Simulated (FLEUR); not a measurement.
# YN (Fm-3m) in FLEUR: a series of runs, part 3 of 3

FLEUR MaX-R8.1 (patched build s14). Earlier steps stand in the parts before.

## Step 9: Equation of state, PBE, 15.08 Å³/atom (volume scaled by 1.04)

Changes to inp.xml since step 8:

```diff
@@ -24,3 +24,3 @@
       <xi:include xmlns:xi="http://www.w3.org/2001/XInclude" href="sym.xml"> </xi:include>
-      <bulkLattice scale="1.0066227096">
+      <bulkLattice scale="1.0131594038">
          <bravaisMatrix>
```

Potentials or basis: all-electron, FLAPW.

The run is started by

```bash
> inpgen -f crystal.txt -profile fastHighL
> # inp.xml edited to the form shown
> fleur_MPI
```

It took 21 s on 1 thread of Intel Xeon 6975P-C (Granite Rapids), shared host; peak memory 0.07 GiB.

Results (log left out):

```yaml
Free_energy: -93623.5367 eV
Band_gap_on_the_k_mesh: 0.30 eV, indirect (least direct gap 0.73 eV)
Valence_electrons_inside_the_program's_atomic_spheres: Y 8.71; N 3.96 (radii Y 2.51, N 1.63 bohr)
```

Caveat: an odd mesh through Γ misses points on the zone boundary, where band edges often lie.

## Step 10: Equation of state, PBE, 15.37 Å³/atom (volume scaled by 1.06)

Changes to inp.xml since step 9:

```diff
@@ -24,3 +24,3 @@
       <xi:include xmlns:xi="http://www.w3.org/2001/XInclude" href="sym.xml"> </xi:include>
-      <bulkLattice scale="1.0131594038">
+      <bulkLattice scale="1.0196128224">
          <bravaisMatrix>
```

The run is started by

```bash
> inpgen -f crystal.txt -profile fastHighL
> # inp.xml edited to the form shown
> fleur_MPI
```

Wall time 18 s (1 thread of Intel Xeon 6975P-C (Granite Rapids), shared host); peak memory 0.07 GiB.

The run converged. Its results:

```
Free energy                                           : -93623.5199 eV
Band gap on the k mesh                                : 0.33 eV, indirect (least direct gap 0.77 eV)
Valence electrons inside the program's atomic spheres : Y 8.69; N 3.95 (radii Y 2.51, N 1.63 bohr)
```

Caveat: an odd mesh through Γ misses points on the zone boundary, where band edges often lie.

## Step 11: Equation of state, PBE

No new run: the results of the series are fitted here.

Results:

```yaml
Equilibrium_volume: 14.76 Å³/atom
Bulk_modulus: 159 GPa
Pressure_derivative_of_the_bulk_modulus: 4.2
```

Energy against volume, from the lowest point:
| volume (Å³/atom) | energy (meV/atom) |
| --- | --- |
| 13.630 | 49.47 |
| 13.920 | 26.28 |
| 14.210 | 10.95 |
| 14.500 | 2.21 |
| 14.790 | 0.00 |
| 15.080 | 3.17 |
| 15.370 | 11.56 |

PBE usually gives volumes a little too large and moduli too small. Zero-point motion and thermal expansion aren't in these numbers.
